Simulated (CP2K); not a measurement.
Runs of CP2K 2026.2 on TaSeS. The structure is trigonal, space group P3m1 (No. 156). The conventional cell has a = 3.433 Å, b = 3.433 Å, c = 6.400 Å, α = 90.00°, β = 90.00°, γ = 120.00°. Ta (site symmetry 3m) is surrounded by 3 S at 2.49 Å and 3 Se at 2.62 Å. Se (site symmetry 3m) has 3 Ta at 2.62 Å as nearest neighbours. Around S (site symmetry 3m) lie 3 Ta at 2.49 Å. The cell comes from a database or a generator and needn't be the stable form of this composition.

| task | level | potentials or basis | cell | k mesh | smearing | EPS_DEFAULT | k points reduced by the point group | NGRIDS | points a segment of the path (NPOINTS) | bands added on the path | gap on the mesh (eV) | pressure (GPa) | largest force (eV/Å) |
| --- | --- | --- | --- | --- | --- | --- | --- | --- | --- | --- | --- | --- | --- |
| band structure | r2SCAN | POTENTIAL_UZH Ta GTH-SCAN-q13, Se GTH-SCAN-q6, S GTH-SCAN-q6; TZVP-MOLOPT-SCAN-GTH basis | as given | 9 × 9 × 4 | fermi-dirac 0.05 eV | 1.0E-10 | yes | 4 | 6 | 6 | none | (c) | (a) |
| band structure | TASK | POTENTIAL_UZH Ta GTH-SCAN-q13, Se GTH-SCAN-q6, S GTH-SCAN-q6; TZVP-MOLOPT-SCAN-GTH basis | as given | 9 × 9 × 4 | fermi-dirac 0.05 eV | 1.0E-10 | yes | 5 | 6 | 6 | none | 1.5 | 0.95 |
| band structure | SCAN | POTENTIAL_UZH Ta GTH-SCAN-q13, Se GTH-SCAN-q6, S GTH-SCAN-q6; TZVP-MOLOPT-SCAN-GTH basis | as given | 9 × 9 × 4 | fermi-dirac 0.0259 eV | 1.0E-9 | yes | 5 | 6 | 6 | none | -3.5 | 0.65 |
| relaxation of cell and atoms | LDA | GTH_POTENTIALS Ta GTH-PADE-q13, Se GTH-PADE-q6, S GTH-PADE-q6; TZVP-MOLOPT-PBE-GTH basis | relaxed | 7 × 7 × 3 | fermi-dirac 0.05 eV | 1.0E-10 | - | 4 | - | - | none | -0.1 | 0.12 |
| band structure | LDA | GTH_POTENTIALS Ta GTH-PADE-q13, Se GTH-PADE-q6, S GTH-PADE-q6; TZVP-MOLOPT-PBE-GTH basis | as given | 9 × 9 × 4 | fermi-dirac 0.05 eV | 1.0E-9 | yes | 4 | 8 | 6 | none | -6.2 | (b) |

Alike in all rows: no spin polarisation.

Q: Estimate the missing entries.

A: (a) 0.67; (b) 0.23; (c) -3.1.

Caveats: the basis of atomic orbitals isn't converged, which shifts pressures, moduli and gaps; the potentials were made for another functional, which shifts forces and pressure (some runs); more than 0.5 GPa of stress was left at the end, so the final cell isn't listed (some runs).

A k mesh can miss the band edges, and the runs leave out spin-orbit coupling on Se, Ta.

A gap of «none» marks a metal or a gap under the smearing width.

Not every run made on this cell is shown here.

Wall time of the runs with 3 atoms in the input: LDA band structure, 34 s; SCAN band structure, 99 s; r2SCAN band structure, 99 s; TASK band structure, 1.7 min; LDA cell relaxation, 6.9 min. They ran on one thread of Arm Neoverse V1 or Arm Neoverse V2. Launch command of the longest: `OMP_NUM_THREADS=1 cp2k.psmp -i tases_vcrelax.inp -o tases_vcrelax.out`. This isn't a like-for-like benchmark. The hosts were shared with other jobs, which can slow a run.
